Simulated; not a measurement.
# NiH: further runs on the relaxed cell

Aim: for NiH, compute bands, density of states and charges, compare with the cell as listed and fit an equation of state.

Program: an electronic-structure code. Level of theory: DFT PBE, scalar-relativistic, plane waves, PAW. These are calculated values, not measurements.

## Step 1: The structure to begin with

Symmetry: Fm-3m, No. 225, cubic system. The conventional cell has a = 3.722 Å, b = 3.722 Å, c = 3.722 Å, α = 90.00°, β = 90.00°, γ = 90.00°. Ni (site symmetry m-3m) is surrounded by 6 H at 1.86 Å. H (site symmetry m-3m) has 6 Ni at 1.86 Å as nearest neighbours.

Coordinates:

```
Ni H
1.0
     0.00000    1.86099    1.86099
     1.86099    0.00000    1.86099
     1.86099    1.86099    0.00000
Ni H
1 1
Direct
  0.00000 0.00000 0.00000
  0.50000 0.50000 0.50000
```

It goes back to an entry of the Materials Project, which need not be the stable form.

This cell was relaxed beforehand with the same method: volume 6.45 Å³/atom, gap on the mesh none (metal).

## Step 2: Static run: bands, density of states and charges

input.yaml reads:

```yaml
crystal:
  lattice:
    - [0.0, 1.8609933599, 1.8609933599]
    - [1.8609933599, 0.0, 1.8609933599]
    - [1.8609933599, 1.8609933599, 0.0]
  atoms:
    - { symbol: Ni, position: [0.0, 0.0, 0.0] }
    - { symbol: H, position: [0.5, 0.5, 0.5] }
basis:
  ecutwfc: 420
kpoints:
  mp_grid: { grid: [20, 20, 20] }
  band_path:
    path:
      - [[0.0, 0.0, 0.0], [0.5, 0.0, 0.5], [0.625, 0.25, 0.625]]
      - [[0.375, 0.375, 0.75], [0.0, 0.0, 0.0], [0.5, 0.5, 0.5], [0.5, 0.25, 0.75], [0.5, 0.0, 0.5]]
    npoints: 14
hamiltonian:
  xc: pbe
scf:
  occupations: { method: gaussian, width: 0.1 }
  n_extra_bands: 6
output:
  forces: true
  stress: true
  eigenvalues: true
  populations: true
  dos: { projected: true, de: 0.02, nscf_kmesh: { grid: [30, 30, 30] } }
  bader: true
  write_density: true
  write_potential: true
  elf: true
  volumetric_format: npy
```

The run is started by

```
$ dft run input.yaml --threads 1 --pin off --max-ram 2560MiB --backend cpu --events-out ev --progress --plain --runs-dir out
```

Output:

```text
Warning: RAYON_NUM_THREADS=1 ignored (pool sized by the plan → 1); use --threads N
scf.n_extra_bands = 6 over 10 filled bands (N_el = 19.0): the run solves 16 bands
Engine: dft, x86_64-unknown-linux-gnu
Pseudopotentials: kind: paw
Pseudopotential: Ni, paw, valence charge 18, recommended cutoff 420 eV (normal), Ni.paw
Pseudopotential: H, paw, valence charge 1, recommended cutoff 420 eV (normal), H.paw
Functional definition: PBE
  parameter kappa = 0.804
  parameter beta = 0.06672455060314922
  exchange = pbe_x(kappa = kappa, mu = beta*pi^2/3)
  correlation = pbe_c(beta = beta)
Crystal: 2 atoms, lattice volume = 12.890 Å³
Basis set: ecut = 420 eV, 259 PW (Γ), exchange–correlation on 36×36×36 points (8 copies of the dense FFT grid, shifted against one another)
Bands: 16, of which v1, the nominal top of the filled ones, is band 10 counted from 1 (9 counted from 0)
Symmetry: 48 space group operations
Space group: Fm-3m (ITA 225), of the structure as read, at distance tolerance 2.3e-5 Å
k-points: 256 of 8000
Non-local potential: Ni, projectors of the file, l = 0: 3, l = 1: 2, l = 2: 3, l = 3: 1
Non-local potential: H, projectors of the file, l = 0: 2, l = 1: 1
PAW form: soft (Blöchl's): semilocal exchange-correlation on the pseudo side does not see the compensation charge
PAW one-centre angular grid: Ni, 590 points (default); XC on 64 Gauss nodes
PAW one-centre angular grid: H, 110 points (default); XC on 64 Gauss nodes
Initial density: superposition of atomic densities (neutral atoms: chi_scale 0, normalization atom), corrected by the library's trained network
Initial wavefunctions: pseudopotential atomic-orbital guess
Functional: x = pbe(κ = 0.804, μ = 0.2195149727645171), c = pbe(β = 0.06672455060314922)
SCF iter   1: F=—  HF=-5855.659149 eV  |F-HF|=—  |Δ(HF+E_count)|=         —  Δρ=6.23e-3  dr2=2.92e-3  ethr=1.77e-3  ⟨swp⟩=5.1  Hψ=20034  notcnv=0  defer=152
preconditioner: auto → none  [metal: Δε(μ)=0.042 eV  Ē_g=18.512 eV  σ=0.100 eV  W_gap=0.23  n_scr=0 (ndim 8)  ℏωp=34.3 eV  f_vac=0.000  D(μ)=0.67/eV (n_scr^D=8)]
SCF iter   2: F=—  HF=-5855.659187 eV  |F-HF|=—  |Δ(HF+E_count)|=   3.85e-5  Δρ=1.84e-3  dr2=1.48e-4  ethr=1.54e-5  ⟨swp⟩=1.1  Hψ=6319  notcnv=0  defer=172
SCF iter   3: F=—  HF=-5855.659313 eV  |F-HF|=—  |Δ(HF+E_count)|=   1.25e-4  Δρ=7.32e-4  dr2=3.39e-5  ethr=7.79e-7  ⟨swp⟩=2.2  Hψ=5789  notcnv=0  defer=172
SCF iter   4: F=—  HF=-5855.659321 eV  |F-HF|=—  |Δ(HF+E_count)|=   8.32e-6  Δρ=7.24e-5  dr2=2.03e-7  ethr=1.79e-7  ⟨swp⟩=1.7  Hψ=4733  notcnv=0  defer=172
iter 5 did not close the SCF: its close was put off for the readings that it lacked (scf_convergence_deferred on its scf_iter line)
SCF iter   5: F=-5855.659321 eV  HF=-5855.659321 eV  |F-HF|=5.56e-8  |Δ(HF+E_count)|=   2.60e-7  Δρ=2.85e-5  dr2=5.10e-8  ethr=1.07e-9  ⟨swp⟩=2.0  Hψ=5905  notcnv=0  defer=172
SCF iter   6: F=-5855.659321 eV  HF=-5855.659321 eV  |F-HF|=1.69e-9  |Δ(HF+E_count)|=   9.61e-9  Δρ=4.84e-6  dr2=1.40e-9  ethr=2.68e-10  ⟨swp⟩=9.2  Hψ=23435  notcnv=0
SCF 1 converged in 6 iterations: F = -5855.659321 eV  dr2 = 1.40e-9
NSCF: frozen V_eff on 86 k-points
NSCF: frozen V_eff on 752 k-points
SCF converged after 6 iterations
Free energy (F): -5855.659321 eV
Harris-Foulkes:  -5855.659321 eV  (|F-HF|=1.69e-9)
Internal energy: -5855.655963 eV  (E = F + TS)
E sigma→0 (E₀):  -5855.657642 eV
Entropy (-TS):   -0.003358 eV (-1.679 meV/atom)
Fermi energy:    16.649095 eV
--- Per-component energies (eV) ---
  E_band       = -302.162579
  E_kinetic    = 298.125681
  E_local      = -3631.112156  (includes V_loc(G=0)·N_el)
  E_nonlocal   = 642.487782
  E_hartree    = 1522.230408
  E_xc         = -94.014274
  E_vxc        = -121.359495  (∫ρ·V_xc dr)
  E_paw        = -1635.070062  (= ΣΔE_a)
  E_vpaw       = -534.767907  (= ΣTr[D̂ρ^β])
  E_aug_tail   = -0.000222  (compensation charges beyond the density's cutoff)
  E_ewald      = -2958.303121
  E_smearing   = -0.003358  (= −TS)
  E_closure    = -0.000000  (closes the sum)
  Σ components = -5855.659321   (vs F -5855.659321, Δ=0.00e0)
--- Forces (eV/Å), atoms counted from 1 ---
  atom   1  Ni    -0.00000000     0.00000000     0.00000000
  atom   2  H      0.00000000    -0.00000000    -0.00000000
  max |Σ_I F_I| component: 3.45e-31 eV/Å
--- Stress (GPa, compression-positive) ---
        0.045704       0.000000       0.000000
        0.000000       0.045704      -0.000000
        0.000000      -0.000000       0.045704
  P = ⅓ Tr σ = 0.0457 GPa (0.457 kbar)
--- Band table (eV; the first three rows and the last of 256) ---
  k-point 0: bands = ["-86.3754", "-46.7296", "-46.7296", "-46.7296", "4.4015", "14.6682", "14.6682", "14.6682", "15.4891", "15.4891", "31.0489", "37.5289", "37.5289", "37.5289", "37.5401", "42.2921"]
  k-point 1: bands = ["-86.3750", "-46.7327", "-46.7301", "-46.7301", "4.4825", "14.6420", "14.6870", "14.6870", "15.4776", "15.4776", "30.6257", "36.8594", "37.4517", "37.4517", "37.8263", "42.4698"]
  k-point 2: bands = ["-86.3738", "-46.7418", "-46.7314", "-46.7314", "4.7238", "14.5645", "14.7356", "14.7356", "15.4511", "15.4511", "29.5317", "35.5741", "37.2578", "37.2578", "38.5683", "42.9065"]
  k-point 255: bands = ["-86.3537", "-46.8123", "-46.8123", "-46.7781", "9.8942", "13.8594", "13.8594", "15.2677", "16.3941", "19.7155", "21.9444", "21.9444", "24.2776", "38.8476", "42.2119", "42.2119"]
--- Löwdin populations: 2 sites ---
  site symbol       q [e]
     0     Ni     17.6041
     1      H      1.2006
  spilling = 0.010277 (of n_electrons = 19.000000)
--- Bader charges: 2 sites ---
  site symbol  charge [e]  shift [e]
     0     Ni      0.2226     0.0034
     1      H     -0.2226     0.0034
  estimated error of the sums over rays = 1.6e-4 e
```

It took 51 s on 1 thread of an x86-64 CPU, shared host; peak memory 0.38 GiB.

Site by site:

```csv
atom,Löwdin electrons,Bader charge (e),Bader volume (Å³)
Ni1,17.60,+0.22,9.9
H2,1.20,-0.22,3.0
```

The Löwdin counts miss 0.20 of the 19 electrons, which the atomic orbitals do not span, so they are no charges.

bands.tsv at the labelled points (eV, zero at the Fermi level; the bands nearest the Fermi level):

```
point  band 6  band 7  band 8  band 9  band 10  band 11  band 12
    Γ   -1.98   -1.98   -1.98   -1.16    -1.16    14.40    20.88
    X   -3.56   -0.55   -0.26   -0.26     0.39     3.61    10.78
    U   -3.39   -2.07   -1.12   -0.47     2.44     3.66     5.93
    K   -3.39   -2.07   -1.12   -0.47     2.44     3.66     5.93
    Γ   -1.98   -1.98   -1.98   -1.16    -1.16    14.40    20.88
    L   -4.79   -2.21   -2.21   -0.47    -0.47     3.65    12.54
    W   -2.79   -2.79   -1.38   -0.26     3.07     5.29     5.29
    X   -3.56   -0.55   -0.26   -0.26     0.39     3.61    10.78
```

States per cell in windows of 1 eV, from dos.tsv and pdos.tsv (zero at the Fermi level):

```
from  to  total  Ni 4s  Ni 3d  H 1s
  -8  -7   0.66   0.09   0.20  0.36
  -7  -6   0.63   0.02   0.21  0.39
  -6  -5   0.00   0.00   0.00  0.00
  -5  -4   0.14   0.03   0.10  0.01
  -4  -3   1.34   0.09   1.20  0.02
  -3  -2   2.25   0.06   2.08  0.02
  -2  -1   2.61   0.02   2.53  0.01
  -1   0   2.65   0.02   2.59  0.03
   0   1   0.57   0.03   0.42  0.08
   1   2   0.30   0.02   0.16  0.07
   2   3   0.14   0.00   0.06  0.05
   3   4   0.25   0.11   0.07  0.03
   4   5   0.63   0.29   0.12  0.07
   5   6   0.45   0.20   0.06  0.09
```

Below -8 eV lie 9 or so more states.

Axes a, b and c in the maps are those of this run's conventional cell (a, b, c = 3.722, 3.722, 3.722 Å).

Density in a lattice plane of the grid's cell (edges 3.72 and 3.72 Å, at 0.000 of the third edge), which holds Ni and H.

Values in e/Å³, 12 rows by 12 columns:
```
26.65 12.67  2.34  0.45  0.38  0.59  0.88  0.59  0.37  0.45  2.33 12.71
 3.93  2.34  0.75  0.32  0.30  0.38  0.44  0.37  0.30  0.32  0.75  2.33
 0.55  0.45  0.32  0.27  0.32  0.45  0.55  0.45  0.32  0.28  0.32  0.45
 0.44  0.38  0.30  0.32  0.75  2.34  3.93  2.33  0.75  0.32  0.30  0.37
 0.88  0.59  0.38  0.45  2.34 12.67 26.65 12.71  2.33  0.45  0.37  0.59
 1.66  0.88  0.44  0.55  3.93 26.65 60.84 26.65  3.93  0.55  0.44  0.88
 0.88  0.59  0.37  0.45  2.33 12.71 26.65 12.67  2.34  0.45  0.38  0.59
 0.44  0.37  0.30  0.32  0.75  2.33  3.93  2.34  0.75  0.32  0.30  0.38
 0.55  0.45  0.32  0.28  0.32  0.45  0.55  0.45  0.32  0.27  0.32  0.45
 3.93  2.33  0.75  0.32  0.30  0.37  0.44  0.38  0.30  0.32  0.75  2.34
26.65 12.71  2.33  0.45  0.37  0.59  0.88  0.59  0.38  0.45  2.34 12.67
60.84 26.65  3.93  0.55  0.44  0.88  1.66  0.88  0.44  0.55  3.93 26.65
```
Columns run along the first of these edges and rows up along the second, over one cell in 12 and 12 even steps from the bottom left corner. Atoms in the plane (fractional): Ni at (0.00, 0.00), Ni at (0.50, 0.50), H at (0.00, 0.50), H at (0.50, 0.00).

ELF in the same plane.

Ten even steps from '0' (0.16) to '9' (0.98):
```
553210003689998630001235
332100002578887520000123
111000001234543210000011
000000001100001110000000
000000000000000000000000
000110000000000000001110
543210000011111000001234
887520000123332100002578
998630001235553210003689
999630001246664210003699
998630001235553210003689
887520000123332100002578
543210000011111000001234
001110000000000000001100
000000000000000000000000
000000001110000110000000
111000001234543210000011
332100002578887520000123
553210003689998630001235
664210003699999630001246
```
Columns run along the first of these edges and rows up along the second, over one cell in 24 and 20 even steps from the bottom left corner. Atoms in the plane (fractional): Ni at (0.00, 0.00), Ni at (0.50, 0.50), H at (0.00, 0.50), H at (0.50, 0.00).

Both are smooth fields of the valence electrons: close to the nuclei they are not physical.

Maxima of ELF outside the ion cores: 0.98 at H.

## Step 3: Back to the database's cell

input.yaml reads:

```yaml
crystal:
  lattice:
    - [0.0, 1.8386712457, 1.8386712457]
    - [1.8386712457, 0.0, 1.8386712457]
    - [1.8386712457, 1.8386712457, 0.0]
  atoms:
    - { symbol: Ni, position: [0.0, 0.0, 0.0] }
    - { symbol: H, position: [0.5, 0.5, 0.5] }
basis:
  ecutwfc: 420
kpoints:
  mp_grid: { grid: [20, 20, 20] }
hamiltonian:
  xc: pbe
scf:
  occupations: { method: gaussian, width: 0.1 }
output:
  forces: true
  stress: true
  eigenvalues: true
  populations: true
```

The run is started by

```
$ dft run input.yaml --threads 1 --pin off --max-ram 2560MiB --backend cpu --events-out ev --progress --plain --runs-dir out
```

Output, cut to the lines that bear on the results:

```text
[...]
SCF converged after 6 iterations
Free energy (F): -5855.648437 eV
[...]
E sigma→0 (E₀):  -5855.646888 eV
Entropy (-TS):   -0.003098 eV (-1.549 meV/atom)
Fermi energy:    17.438351 eV
[...]
--- Forces (eV/Å), atoms counted from 1 ---
  atom   1  Ni    -0.00000000    -0.00000000    -0.00000000
  atom   2  H      0.00000000    -0.00000000    -0.00000000
[...]
--- Stress (GPa, compression-positive) ---
        7.830621       0.000000      -0.000000
       -0.000000       7.830621      -0.000000
       -0.000000       0.000000       7.830621
  P = ⅓ Tr σ = 7.8306 GPa (78.306 kbar)
--- Band table (eV; the first three rows and the last of 256) ---
  k-point 0: bands = ["-85.6612", "-46.0070", "-46.0070", "-46.0070", "4.8431", "15.3472", "15.3472", "15.3472", "16.2176", "16.2176", "32.2564", "38.5707", "38.7336", "38.7336"]
[...]
--- Löwdin populations: 2 sites ---
  site symbol       q [e]
     0     Ni     17.6077
     1      H      1.1964
  spilling = 0.010314 (of n_electrons = 19.000000)
```

It took 7.2 s on 1 thread of an x86-64 CPU, shared host; peak memory 0.35 GiB.

Site by site:

```csv
atom,Löwdin electrons
Ni1,17.61
H2,1.20
```

The Löwdin counts miss 0.20 of the 19 electrons, which the atomic orbitals do not span, so they are no charges.

## Step 4: Volume × 0.97

Changes to input.yaml since step 3:

```diff
@@ -2,5 +2,5 @@
   lattice:
-    - [0.0, 1.8386712457, 1.8386712457]
-    - [1.8386712457, 0.0, 1.8386712457]
-    - [1.8386712457, 1.8386712457, 0.0]
+    - [0.0, 1.8421941619, 1.8421941619]
+    - [1.8421941619, 0.0, 1.8421941619]
+    - [1.8421941619, 1.8421941619, 0.0]
   atoms:
@@ -20,2 +20 @@
   eigenvalues: true
-  populations: true
```

The run is started by

```
$ dft run input.yaml --threads 1 --pin off --max-ram 2560MiB --backend cpu --events-out ev --progress --plain --runs-dir out
```

Output, cut to the lines that bear on the results:

```text
Warning: RAYON_NUM_THREADS=1 ignored (pool sized by the plan → 1); use --threads N
[...]
Pseudopotentials: kind: paw
Pseudopotential: Ni, paw, valence charge 18, recommended cutoff 420 eV (normal), Ni.paw
Pseudopotential: H, paw, valence charge 1, recommended cutoff 420 eV (normal), H.paw
Functional definition: PBE
[...]
Crystal: 2 atoms, lattice volume = 12.504 Å³
Basis set: ecut = 420 eV, 259 PW (Γ), exchange–correlation on 36×36×36 points (8 copies of the dense FFT grid, shifted against one another)
Bands: 14, of which v1, the nominal top of the filled ones, is band 10 counted from 1 (9 counted from 0)
Symmetry: 48 space group operations
Space group: Fm-3m (ITA 225), of the structure as read, at distance tolerance 2.3e-5 Å
k-points: 256 of 8000
[...]
SCF iter   1: F=—  HF=-5855.651312 eV  |F-HF|=—  |Δ(HF+E_count)|=         —  Δρ=5.24e-3  dr2=1.98e-3  ethr=1.77e-3  ⟨swp⟩=5.1  Hψ=17766  notcnv=0
[...]
SCF iter   6: F=-5855.651641 eV  HF=-5855.651641 eV  |F-HF|=1.24e-9  |Δ(HF+E_count)|=   1.05e-8  Δρ=4.14e-6  dr2=9.83e-10  ethr=2.35e-10  ⟨swp⟩=4.0  Hψ=13484  notcnv=0
[...]
SCF converged after 6 iterations
Free energy (F): -5855.651641 eV
[...]
E sigma→0 (E₀):  -5855.650071 eV
Entropy (-TS):   -0.003138 eV (-1.569 meV/atom)
Fermi energy:    17.311249 eV
[...]
--- Forces (eV/Å), atoms counted from 1 ---
  atom   1  Ni    -0.00000000     0.00000000     0.00000000
  atom   2  H      0.00000000    -0.00000000    -0.00000000
[...]
--- Stress (GPa, compression-positive) ---
        6.510983       0.000000       0.000000
        0.000000       6.510983       0.000000
        0.000000      -0.000000       6.510983
  P = ⅓ Tr σ = 6.5110 GPa (65.110 kbar)
--- Band table (eV; the first three rows and the last of 256) ---
  k-point 0: bands = ["-85.7761", "-46.1233", "-46.1233", "-46.1233", "4.7718", "15.2380", "15.2380", "15.2380", "16.1003", "16.1003", "32.0626", "38.4054", "38.5405", "38.5405"]
[...]
```

Run time: 6.2 s. Hardware: 1 thread of an x86-64 CPU, shared host; peak memory 0.35 GiB.

## Step 5: The cell scaled to 1.03 of its volume

Changes to input.yaml since step 4:

```diff
@@ -2,5 +2,5 @@
   lattice:
-    - [0.0, 1.8421941619, 1.8421941619]
-    - [1.8421941619, 0.0, 1.8421941619]
-    - [1.8421941619, 1.8421941619, 0.0]
+    - [0.0, 1.8794202351, 1.8794202351]
+    - [1.8794202351, 0.0, 1.8794202351]
+    - [1.8794202351, 1.8794202351, 0.0]
   atoms:
```

The run is started by

```
$ dft run input.yaml --threads 1 --pin off --max-ram 2560MiB --backend cpu --events-out ev --progress --plain --runs-dir out
```

Output, cut to the lines that bear on the results:

```text
[...]
SCF converged after 6 iterations
Free energy (F): -5855.652641 eV
[...]
E sigma→0 (E₀):  -5855.650849 eV
Entropy (-TS):   -0.003583 eV (-1.791 meV/atom)
Fermi energy:    16.025387 eV
[...]
--- Forces (eV/Å), atoms counted from 1 ---
  atom   1  Ni    -0.00000000     0.00000000    -0.00000000
  atom   2  H      0.00000000    -0.00000000    -0.00000000
[...]
--- Stress (GPa, compression-positive) ---
       -5.428770       0.000000       0.000000
        0.000000      -5.428770       0.000000
       -0.000000      -0.000000      -5.428770
  P = ⅓ Tr σ = -5.4288 GPa (-54.288 kbar)
--- Band table (eV; the first three rows and the last of 256) ---
  k-point 0: bands = ["-86.9406", "-47.3010", "-47.3010", "-47.3010", "4.0553", "14.1302", "14.1302", "14.1302", "14.9126", "14.9126", "30.0880", "36.5680", "36.5680", "36.5680"]
[...]
```

Wall time 5.7 s (1 thread of an x86-64 CPU, shared host); peak memory 0.35 GiB.

## Step 6: Point at V/V0 = 0.94

Changes to input.yaml since step 5:

```diff
@@ -2,5 +2,5 @@
   lattice:
-    - [0.0, 1.8794202351, 1.8794202351]
-    - [1.8794202351, 0.0, 1.8794202351]
-    - [1.8794202351, 1.8794202351, 0.0]
+    - [0.0, 1.8230032438, 1.8230032438]
+    - [1.8230032438, 0.0, 1.8230032438]
+    - [1.8230032438, 1.8230032438, 0.0]
   atoms:
```

The run is started by

```
$ dft run input.yaml --threads 1 --pin off --max-ram 2560MiB --backend cpu --events-out ev --progress --plain --runs-dir out
```

Output, cut to the lines that bear on the results:

```text
Warning: RAYON_NUM_THREADS=1 ignored (pool sized by the plan → 1); use --threads N
[...]
Pseudopotentials: kind: paw
Pseudopotential: Ni, paw, valence charge 18, recommended cutoff 420 eV (normal), Ni.paw
Pseudopotential: H, paw, valence charge 1, recommended cutoff 420 eV (normal), H.paw
Functional definition: PBE
[...]
Crystal: 2 atoms, lattice volume = 12.117 Å³
Basis set: ecut = 420 eV, 259 PW (Γ), exchange–correlation on 36×36×36 points (8 copies of the dense FFT grid, shifted against one another)
Bands: 14, of which v1, the nominal top of the filled ones, is band 10 counted from 1 (9 counted from 0)
Symmetry: 48 space group operations
Space group: Fm-3m (ITA 225), of the structure as read, at distance tolerance 2.3e-5 Å
k-points: 256 of 8000
[...]
SCF iter   1: F=—  HF=-5855.626569 eV  |F-HF|=—  |Δ(HF+E_count)|=         —  Δρ=4.41e-3  dr2=1.36e-3  ethr=1.77e-3  ⟨swp⟩=5.0  Hψ=17930  notcnv=0
[...]
SCF iter   6: F=-5855.626969 eV  HF=-5855.626969 eV  |F-HF|=1.97e-9  |Δ(HF+E_count)|=   1.27e-8  Δρ=5.36e-6  dr2=1.60e-9  ethr=2.71e-10  ⟨swp⟩=4.0  Hψ=13609  notcnv=0
[...]
SCF converged after 6 iterations
Free energy (F): -5855.626969 eV
[...]
E sigma→0 (E₀):  -5855.625507 eV
Entropy (-TS):   -0.002924 eV (-1.462 meV/atom)
Fermi energy:    18.015518 eV
[...]
--- Forces (eV/Å), atoms counted from 1 ---
  atom   1  Ni    -0.00000000     0.00000000    -0.00000000
  atom   2  H      0.00000000    -0.00000000    -0.00000000
[...]
--- Stress (GPa, compression-positive) ---
       14.147242       0.000000      -0.000000
       -0.000000      14.147242      -0.000000
        0.000000      -0.000000      14.147242
  P = ⅓ Tr σ = 14.1472 GPa (141.472 kbar)
--- Band table (eV; the first three rows and the last of 256) ---
  k-point 0: bands = ["-85.1397", "-45.4788", "-45.4788", "-45.4788", "5.1686", "15.8424", "15.8424", "15.8424", "16.7496", "16.7496", "33.1334", "39.3175", "39.6069", "39.6069"]
[...]
```

Run time: 6.1 s. Hardware: 1 thread of an x86-64 CPU, shared host; peak memory 0.34 GiB.

## Step 7: Volume × 1.06

Changes to input.yaml since step 6:

```diff
@@ -2,5 +2,5 @@
   lattice:
-    - [0.0, 1.8230032438, 1.8230032438]
-    - [1.8230032438, 0.0, 1.8230032438]
-    - [1.8230032438, 1.8230032438, 0.0]
+    - [0.0, 1.8974926922, 1.8974926922]
+    - [1.8974926922, 0.0, 1.8974926922]
+    - [1.8974926922, 1.8974926922, 0.0]
   atoms:
```

The run is started by

```
$ dft run input.yaml --threads 1 --pin off --max-ram 2560MiB --backend cpu --events-out ev --progress --plain --runs-dir out
```

Output, cut to the lines that bear on the results:

```text
[...]
SCF converged after 6 iterations
Free energy (F): -5855.633786 eV
[...]
E sigma→0 (E₀):  -5855.631879 eV
Entropy (-TS):   -0.003814 eV (-1.907 meV/atom)
Fermi energy:    15.437081 eV
[...]
--- Forces (eV/Å), atoms counted from 1 ---
  atom   1  Ni    -0.00000000     0.00000000     0.00000000
  atom   2  H      0.00000000    -0.00000000     0.00000000
[...]
--- Stress (GPa, compression-positive) ---
      -10.061446      -0.000000      -0.000000
        0.000000     -10.061446       0.000000
       -0.000000      -0.000000     -10.061446
  P = ⅓ Tr σ = -10.0614 GPa (-100.614 kbar)
--- Band table (eV; the first three rows and the last of 256) ---
  k-point 0: bands = ["-87.4744", "-47.8402", "-47.8402", "-47.8402", "3.7307", "13.6215", "13.6215", "13.6215", "14.3681", "14.3681", "29.1714", "35.6425", "35.6425", "35.6425"]
[...]
```

It took 6 s on 1 thread of an x86-64 CPU, shared host; peak memory 0.35 GiB.

(Part 1 of 2 ends here.)
